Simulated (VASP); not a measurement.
# MnO (P6_3mc) in VASP: notebook

Runs on MnO. Level: PBEsol. Tasks: single point.

Everything below comes from runs of VASP 6.6.1. Logs are shortened: lines on timing, memory, paths and dates and some standing lists are left out, and cuts for length are marked.

### 1 The structure

Symmetry: P6_3mc, No. 186, hexagonal system. Conventional cell: a = 3.372 Å, b = 3.372 Å, c = 5.385 Å, α = 90.00°, β = 90.00°, γ = 120.00°. Around Mn (site symmetry 3m) lie 4 O at 1.96 to 2.08 Å. O (site symmetry 3m) has 4 Mn at 1.96 to 2.08 Å as nearest neighbours.

Measurements of this composition are mostly on another form, of space group No. 225.

### 2 Single point, PBEsol, collinear spin, ferromagnetic start

File INCAR:

```
ALGO     = Normal         # electronic algorithm
EDIFF    = 1E-7           # SCF threshold, eV
ENCUT    = 520            # plane-wave cutoff, eV
GGA      = PS             # functional
ISIF     = 2              # what is computed and relaxed
ISMEAR   = 0              # smearing method
ISPIN    = 2              # spin polarisation
LASPH    = T              # aspherical terms in the spheres
LCHARG   = F              # write CHGCAR
LMAXMIX  = 4              # l up to which the mixer works
LORBIT   = 11             # projections on sites
LREAL    = F              # projectors in reciprocal space
LWAVE    = F              # write WAVECAR
MAGMOM   = 4 4 0 0        # initial moments
NBANDS   = 31             # bands
NELM     = 100            # most SCF steps
NUPDOWN  = 4              # fixed moment
PREC     = Accurate       # precision mode
SIGMA    = 0.05           # smearing width, eV
```

File KPOINTS:

```
k-points
0
Gamma
  6 6 4
```

File POSCAR:

```
MnO
1.0
    3.3717001900      0.0000000000      0.0000000000
   -1.6858500900      2.9199780200      0.0000000000
    0.0000000000      0.0000000000      5.3854988200
Mn O
2 2
Direct
    0.3333333333      0.6666666667      0.0109600000
    0.6666666667      0.3333333333      0.5109600000
    0.3333333333      0.6666666667      0.3754700000
    0.6666666667      0.3333333333      0.8754700000
```

Potentials or basis: VASP PAW PBE potentials, release 64 (Mn_pv, O).

Started as:

```bash
cat potpaw_PBE.64/Mn_pv/POTCAR potpaw_PBE.64/O/POTCAR > POTCAR
mpirun -np 1 vasp_std > vasp.out
```

OUTCAR:

```text
EDIFF = 1E-7
   ENCUT = 520
   GGA = PS
   ISIF = 2
   ISMEAR = 0
   ISPIN = 2
   LASPH = T
   LORBIT = 11
   LREAL = F
   NELM = 100
   NUPDOWN = 4
   PREC = Accurate

 ion  position               nearest neighbor table
   1  0.333  0.667  0.011-   3 1.96   4 2.08   4 2.08   4 2.08
   2  0.667  0.333  0.511-   4 1.96   3 2.08   3 2.08   3 2.08
   3  0.333  0.667  0.375-   1 1.96   2 2.08   2 2.08   2 2.08
   4  0.667  0.333  0.875-   2 1.96   1 2.08   1 2.08   1 2.08

  LATTYP: Found a hexagonal cell.
 ALAT       =     3.3717001900
 C/A-ratio  =     1.5972650344

  Lattice vectors:

 A1 = (   3.3717001900,   0.0000000000,   0.0000000000)
 A2 = (  -1.6858500900,   2.9199780200,   0.0000000000)
 A3 = (   0.0000000000,   0.0000000000,   5.3854988200)

Analysis of symmetry for initial positions (statically):
=====================================================================
 Subroutine PRICEL returns:
 Original cell was already a primitive cell.

 Routine SETGRP: Setting up the symmetry group for a
 hexagonal supercell.

 Subroutine GETGRP returns: Found 12 space group operations
 (whereof  6 operations were pure point group operations)
 out of a pool of 24 trial point group operations.

The static configuration has the point symmetry C_3v.
 The point group associated with its full space group is C_6v.

Analysis of symmetry for dynamics (positions and initial velocities):
=====================================================================
 Subroutine PRICEL returns:
 Original cell was already a primitive cell.

 Routine SETGRP: Setting up the symmetry group for a
 hexagonal supercell.

 Subroutine GETGRP returns: Found 12 space group operations
 (whereof  6 operations were pure point group operations)
 out of a pool of 24 trial point group operations.

The dynamic configuration has the point symmetry C_3v.
 The point group associated with its full space group is C_6v.

Analysis of structural, dynamic, and magnetic symmetry:
=====================================================================
 Subroutine PRICEL returns:
 Original cell was already a primitive cell.

 Routine SETGRP: Setting up the symmetry group for a
 hexagonal supercell.

 Subroutine GETGRP returns: Found 12 space group operations
 (whereof  6 operations were pure point group operations)
 out of a pool of 24 trial point group operations.

The overall configuration has the point symmetry C_3v.
 The point group associated with its full space group is C_6v.

 Subroutine INISYM returns: Found 12 space group operations
 (whereof  6 operations are pure point group operations),
 and found     1 'primitive' translations

----------------------------------------------------------------------------------------

                                     Primitive cell

  volume of cell :      53.0218

  direct lattice vectors                    reciprocal lattice vectors
     3.371700190  0.000000000  0.000000000     0.296586275  0.171234165  0.000000000
    -1.685850090  2.919978020  0.000000000     0.000000000  0.342468331  0.000000000
     0.000000000  0.000000000  5.385498820     0.000000000  0.000000000  0.185683821

  length of vectors
     3.371700190  3.371700189  5.385498820     0.342468331  0.342468331  0.185683821

  position of ions in fractional coordinates (direct lattice)
     0.333333333  0.666666667  0.010960000
     0.666666667  0.333333333  0.510960000
     0.333333333  0.666666667  0.375470000
     0.666666667  0.333333333  0.875470000

  ion indices of the primitive-cell ions
   primitive index   ion index
                 1           1
                 2           2
                 3           3
                 4           4

----------------------------------------------------------------------------------------

 KPOINTS: k-points

Automatic generation of k-mesh.
 Grid dimensions read from file:
 generate k-points for:    6    6    4

 Generating k-lattice:

  Cartesian coordinates                     Fractional coordinates (reciprocal lattice)
     0.049431046  0.028539028  0.000000000     0.166666667  0.000000000  0.000000000
     0.000000000  0.057078055  0.000000000     0.000000000  0.166666667  0.000000000
     0.000000000  0.000000000  0.046420955     0.000000000  0.000000000  0.250000000

  Length of vectors
     0.057078055  0.057078055  0.046420955

  Shift w.r.t. Gamma in fractional coordinates (k-lattice)
     0.000000000  0.000000000  0.000000000

 Subroutine IBZKPT returns following result:
 ===========================================

 Found     21 irreducible k-points:

 Following reciprocal coordinates:
            Coordinates               Weight
  0.000000  0.000000  0.000000      1.000000
  0.166667 -0.000000  0.000000      6.000000
  0.333333  0.000000  0.000000      6.000000
  0.500000 -0.000000  0.000000      3.000000
  0.166667  0.166667  0.000000      6.000000
  0.333333  0.166667  0.000000     12.000000
[... 13 lines left out ...]
  0.333333  0.166667  0.500000     12.000000
  0.333333  0.333333  0.500000      2.000000
   k-points           NKPTS =     21   k-points in BZ     NKDIM =     21   number of bands    NBANDS=     31
   number of dos      NEDOS =    301   number of ions     NIONS =      4
   total plane-waves  NPLWV =  31360
   dimension x,y,z NGX =    28 NGY =   28 NGZ =   40
   dimension x,y,z NGXF=    56 NGYF=   56 NGZF=   80
   ions per type =               2   2
   NGX,Y,Z   is equivalent  to a cutoff of  13.81, 13.81, 12.35 a.u.
   NGXF,Y,Z  is equivalent  to a cutoff of  27.61, 27.61, 24.70 a.u.
 SYSTEM =  unknown system
   PREC   = accura    normal or accurate (medium, high low for compatibility)
   ISTART =      0    job   : 0-new  1-cont  2-samecut
   ICHARG =      2    charge: 1-file 2-atom 10-const
   ISPIN  =      2    spin polarized calculation?
   LNONCOLLINEAR =      F non collinear calculations
   LSORBIT =      F    spin-orbit coupling
   LASPH  =      T    aspherical Exc in radial PAW
   ENCUT  =  520.0 eV  38.22 Ry    6.18 a.u.   6.27  6.27 10.01*2*pi/ulx,y,z
   NELM   =    100;   NELMIN=  2; NELMDL= -5     # of ELM steps
   EDIFF  = 0.1E-06   stopping-criterion for ELM
   LREAL  =      F    real-space projection
   EDIFFG = 0.1E-05   stopping-criterion for IOM
   NSW    =      0    number of steps for IOM
   IBRION =     -1    ionic relax: 0-MD 1-quasi-New 2-CG
   NFREE  =      0    steps in history (QN), initial steepest desc. (CG)
   ISIF   =      2    stress and relaxation
   ISYM   =      2    0-nonsym 1-usesym 2-fastsym
   POTIM  = 0.5000    time-step for ionic-motion
   TEBEG  =    0.0;   TEEND  =   0.0 temperature during run
   PSTRESS=    0.0 pullay stress
   NELECT =      38.0000    total number of electrons
   NUPDOWN=       4.0000    fix difference up-down
   EMIN   =  10.00;   EMAX   =-10.00  energy-range for DOS
   EFERMI =   0.00;   METHOD = LEGACY
   ISMEAR =     0;   SIGMA  =   0.05  broadening in eV -4-tet -1-fermi 0-gaus
   EFERMI_NEDOS =   21; number of points for ismear=-14 and -15
   IALGO  =     38    algorithm
   IMIX   =      4    mixing-type and parameters
     AMIX     =   0.40;   BMIX     =  1.00
     AMIX_MAG =   1.60;   BMIX_MAG =  1.00
  volume/ion in A,a.u.               =      13.26        89.45
  Fermi-wavevector in a.u.,A,eV,Ry     =   1.465046  2.768535 29.202990  2.146359
  Thomas-Fermi vector in A             =   2.580949
   LORBIT       =     11    0 simple, 1 ext, 2 COOP (PROOUT), +10 PAW based schemes
   GGA     = PS    functional components
   LHFCALC =     F    Hartree Fock is set to
   AEXX    =    0.0000 exact exchange contribution
   IVDW    =     0    specifies the selected vdW correction
   LEPSILON=     F    determine dielectric tensor
   LRPA    =     F    only Hartree local field effects (RPA)
 spin polarized calculation
 Gauss-broadening in eV      SIGMA  =   0.05
  energy-cutoff  :      520.00
  volume of cell :       53.02
 maximum number of plane-waves:      1448
 NGX is ok and might be reduce to    28
   NGX = 13   NGY = 13   NGZ = 21

 number of electron      37.9999999 magnetization       3.9999953

 Free energy of the ion-electron system (eV)
  ---------------------------------------------------
  ext. energy  EPLUGINS =         0.00000000
  ---------------------------------------------------
  free energy    TOTEN  =       -31.88385503 eV

  energy without entropy =      -31.87652402  energy(sigma->0) =      -31.88018952

 E-fermi :   5.5469     XC(G=0): -11.0245

 val. band max:        5.5277779096   @ k =   0.3333   0.1667   0.2500
 cond. band min:       4.7796418467   @ k =   0.0000   0.0000   0.5000
 fundamental gap:     -0.7481360629
 Fermi energy:         4.7646889711

 spin component 1

 k-point     1 :       0.0000    0.0000    0.0000
  band No.  band energies     occupation
      1     -44.1539      1.00000
      2     -44.1146      1.00000
      3     -43.9925      1.00000
      4     -43.9925      1.00000
      5     -43.9863      1.00000
      6     -43.9863      1.00000
[... 703 lines left out ...]
     30      13.2751      0.00000
     31      18.6509      0.00000
 Fermi energy:         5.5469286942

 spin component 2

 k-point     1 :       0.0000    0.0000    0.0000
  band No.  band energies     occupation
      1     -42.0278      1.00000
      2     -41.9820      1.00000
      3     -41.8366      1.00000
      4     -41.8366      1.00000
      5     -41.8295      1.00000
      6     -41.8295      1.00000
[... 703 lines left out ...]
     30      13.8298      0.00000
     31      18.8773      0.00000

------------------------ aborting loop because EDIFF is reached ----------------------------------------

  FORCE on cell =-STRESS in cart. coord.  units (eV):
  Direction    XX          YY          ZZ          XY          YZ          ZX
  --------------------------------------------------------------------------------------
  -------------------------------------------------------------------------------------
  Total       -9.9005462     -9.9005462     -8.2260248     -0.0000000      0.0000000      0.0000000
  in kB     -299.1680904   -299.1680908   -248.5685227     -0.0000005      0.0000000      0.0000000
  external PRESSURE =    -282.3015680 kB  Pullay stress =       0.0000000 kB

 VOLUME and BASIS-vectors are now :
 -----------------------------------------------------------------------------
  energy-cutoff  :      520.00
  volume of cell :       53.02
      direct lattice vectors                 reciprocal lattice vectors
     3.371700190  0.000000000  0.000000000     0.296586275  0.171234165  0.000000000
    -1.685850090  2.919978020  0.000000000     0.000000000  0.342468331  0.000000000
     0.000000000  0.000000000  5.385498820     0.000000000  0.000000000  0.185683821

 POSITION                                       TOTAL-FORCE (eV/Angst)
 -----------------------------------------------------------------------------------
      0.00000      1.94665      0.05903        -0.000000      0.000000      0.057027
      1.68585      0.97333      2.75177         0.000000     -0.000000      0.057027
      0.00000      1.94665      2.02209         0.000000     -0.000000     -0.057027
      1.68585      0.97333      4.71484        -0.000000      0.000000     -0.057027
 -----------------------------------------------------------------------------------
    total drift:                               -0.000000     -0.000000      0.001357

  FREE ENERGIE OF THE ION-ELECTRON SYSTEM (eV)
  ---------------------------------------------------
  free  energy   TOTEN  =       -31.8838550340 eV

  energy  without entropy=      -31.8765240154  energy(sigma->0) =      -31.88018952

 total charge

# of ion       s       p       d       tot
------------------------------------------
    1        0.221   6.202   5.047  11.469
    2        0.221   6.202   5.047  11.469
    3        1.554   3.346   0.000   4.901
    4        1.554   3.346   0.000   4.901
--------------------------------------------------
tot          3.550  19.096  10.094  32.740

 magnetization (x)

# of ion       s       p       d       tot
------------------------------------------
    1        0.011   0.009   2.006   2.026
    2        0.011   0.009   2.006   2.026
    3        0.004  -0.057   0.000  -0.052
    4        0.004  -0.057   0.000  -0.052
--------------------------------------------------
tot          0.030  -0.096   4.012   3.947
```

It took 71 s on 1 thread of Intel Xeon Platinum 8488C (Sapphire Rapids), shared host; peak memory 0.22 GiB.

What came out:

| Property | Result |
| --- | --- |
| Free energy | -31.8839 eV |
| Pressure | -28.2 GPa |
| Largest force | 0.057 eV/Å |
| Net moment | 4.00 μB per cell |
| Site moments | Mn +2.03; O -0.05 μB |
| Valence electrons inside the program's atomic spheres | Mn 11.47; O 4.90 |

Forces in eV/Å, atoms in the order of the input:
```
Mn   0.000  0.000  0.057
Mn   0.000  0.000  0.057
O    0.000  0.000 -0.057
O    0.000  0.000 -0.057
```

Stress tensor (GPa, compression positive):
```
-29.92   0.00   0.00
  0.00 -29.92   0.00
  0.00   0.00 -24.86
```

Caveat: the moment is held away from its start; the pressure on the cell as given is tens of GPa; the PAW data sets were made with another functional, which shifts forces and pressure a little; the total moment is fixed, so each spin has its own Fermi level; only a ferromagnetic start was run, and an antiferromagnetic order may lie lower in energy.

### 3 Single point, PBEsol

File INCAR:

```
PREC     = Accurate       # precision mode
ENCUT    = 520            # plane-wave cutoff, eV
EDIFF    = 1E-7           # SCF threshold, eV
ISMEAR   = 0              # smearing method
SIGMA    = 0.05           # smearing width, eV
LREAL    = False          # projectors in reciprocal space
LASPH    = True           # aspherical terms in the spheres
NELM     = 100            # most SCF steps
ALGO     = Fast           # electronic algorithm
ISIF     = 2              # what is computed and relaxed
LWAVE    = False          # write WAVECAR
LCHARG   = True           # write CHGCAR
GGA      = PS             # functional
LELF     = True           # ELF
LVHAR    = True         
NBANDS   = 27             # bands
```

File KPOINTS:

```
Automatic mesh
0
Gamma
  6 6 4
```

POSCAR is that of step 2.

Potentials or basis: VASP PAW PBE potentials, release 64 (Mn_pv, O).

Started as:

```bash
cat potpaw_PBE.64/Mn_pv/POTCAR potpaw_PBE.64/O/POTCAR > POTCAR
mpirun -np 1 vasp_std > vasp.out
```

It took 29 s on 1 thread of Intel Xeon Platinum 8488C (Sapphire Rapids), shared host; peak memory 0.17 GiB.

Results (log left out):

* Free energy: -31.0524 eV
* Pressure: -35.0 GPa
* Largest force: 0.303 eV/Å
* Band gap on the k mesh: none (metal or under the smearing width)

Forces in eV/Å, atoms in the order of the input:
```
Mn   0.000  0.000 -0.303
Mn   0.000  0.000 -0.303
O    0.000  0.000  0.303
O    0.000  0.000  0.303
```

Stress tensor (GPa, compression positive):
```
-37.11   0.00   0.00
  0.00 -37.11   0.00
  0.00   0.00 -30.78
```

Levels at points of the mesh, in eV from the Fermi level:
| k point | band 16 | band 17 | band 18 | band 19 | band 20 | band 21 | band 22 | band 23 |
| --- | --- | --- | --- | --- | --- | --- | --- | --- |
| (0.00, 0.00, 0.00) | -0.74 | -0.58 | -0.38 | -0.18 | -0.18 | 0.86 | 0.86 | 1.67 |
| (0.50, 0.00, 0.00) | -0.99 | -0.31 | -0.22 | -0.21 | 0.01 | 0.21 | 0.40 | 1.10 |
| (0.00, 0.00, 0.50) | -0.38 | -0.38 | -0.38 | 0.34 | 0.34 | 1.23 | 1.23 | 1.23 |
| (0.50, 0.00, 0.50) | -0.59 | -0.15 | -0.15 | -0.13 | -0.13 | 0.64 | 0.64 | 0.72 |

Caveat: the pressure on the cell as given is tens of GPa; the PAW data sets were made with another functional, which shifts forces and pressure a little; the run has no spin polarisation; semilocal functionals often make such compounds metallic where correlation or magnetic order opens a gap, which also shifts bond lengths. With open d or f shells a metallic result of PBEsol can be an artefact of self-interaction; +U or a hybrid may open a gap.
